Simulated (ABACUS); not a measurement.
Runs of ABACUS 3.10.1 on C. The structure is cubic, space group Fd-3m (No. 227). The conventional cell has a = 3.567 Å, b = 3.567 Å, c = 3.567 Å, α = 90.00°, β = 90.00°, γ = 90.00°. Around C (site symmetry -43m) lie 4 C at 1.54 Å. This isn't the form of C at room conditions, which is graphite.

```csv
task,level,potentials or basis,cell,k mesh,cutoff (eV),threshold of the eigensolver,path,points for each segment of the path,SCF threshold on the density,eigensolver,mesh quality,gap on the mesh (eV),pressure (GPa)
single point,TASK,"SG15 ONCV 1.2 PBE, plane waves",as given,8 × 8 × 8,1293,-,-,-,1e-08,dav,not flagged,3.80,297.0
relaxation of cell and atoms,LDA-PW92,"PseudoDojo NC SR 0.4.1 LDA stringent, plane waves",relaxed,10 × 10 × 10,1116,-,-,-,1e-08,dav,not flagged,4.24,0.0
single point,HLE16,"PseudoDojo NC SR 0.5 PBE stringent, plane waves",as given,10 × 10 × 10,1116,-,-,-,1e-08,dav,not flagged,4.92,-97.5
single point,LDA,"PseudoDojo NC SR 0.4.1 LDA standard, DZP LCAO (the cutoffs set its grid)",as given,12 × 12 × 12,1361,-,-,-,1e-07,genelpa,not flagged,(b),(a)
single point,LDA-PW92,"PseudoDojo NC SR 0.4.1 LDA stringent, plane waves",as given,10 × 10 × 10,1116,-,-,-,1e-08,dav,not flagged,4.18,-11.2
```

Alike in all rows: no spin polarisation; smearing fermi-dirac 0.05 eV.

Q: Estimate the missing entries.

A: (a) -7.2; (b) 4.17.

Caveats: the potentials were made for another functional, which shifts forces and pressure (some runs); the pressure on the cell as given is tens of GPa (some runs); the cell as given lies far from equilibrium (some runs); the potentials were made for a functional far from this one (some runs); so large a pressure means that the cell lies far from this level's equilibrium, or that cutoff or potentials fall short (some runs); the atomic orbitals were generated for these runs and aren't a published set (some runs); the basis of atomic orbitals isn't converged, which shifts pressures, moduli and gaps (some runs).

A k mesh can miss the band edges.

Runs at the PBE level aren't shown here.

Wall time of the runs with 2 atoms in the input: LDA band structure, 1.8 s; LDA-PW92 band structure, 2.2 s; HLE16 band structure, 2.4 s; LDA-PW92 cell relaxation, 3.9 s; TASK band structure, 9.1 s. They ran on 4 MPI ranks of various AMD EPYC and Intel Xeon processors. Launch command of the longest: `OMP_NUM_THREADS=1 mpirun -np 4 abacus > log`. Each time covers all that its run computed. The hosts were shared, so the times are rough.
